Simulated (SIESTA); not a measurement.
# CdO (Monteponite): equation of state with PBE

CdO (Monteponite):

```
Cd O
1.0
     0.00000    2.34950    2.34950
     2.34950    0.00000    2.34950
     2.34950    2.34950    0.00000
Cd O
1 1
Direct
  0.00000 0.00000 0.00000
  0.50000 0.50000 0.50000
```

| Item | Value |
| --- | --- |
| Program | SIESTA 5.4.2 |
| Task | equation of state |
| Functional | PBE |
| Potentials or basis | PseudoDojo 0.4 standard (PBE files) |
| Basis | SZP (energy shift 0.002 Ry) |
| Grid cutoff | 800 Ry |
| Energy shift | 0.002 Ry |
| k mesh | 10 × 10 × 10 |
| Occupations | fermi-dirac, width 0.05 eV |
| Spin | no spin polarisation |

| Quantity | Value |
| --- | --- |
| Equilibrium volume | 14.08 Å³/atom (rough: see the caveat) |
| Bulk modulus | 130 GPa (rough) |

Energy against volume, from the lowest point:
```csv
volume (Å³/atom),energy (meV/atom)
12.191,129.12
12.451,91.64
12.710,61.33
12.970,37.67
13.229,19.96
13.488,7.49
13.748,0.00
```

All runs of the series together: 2.6 min on 1 thread of Arm Neoverse V1, with other jobs on the host.

Caveat: the minimum lies near or beyond the end of the volumes run; the basis of atomic orbitals isn't converged, which shifts pressures, moduli and gaps.
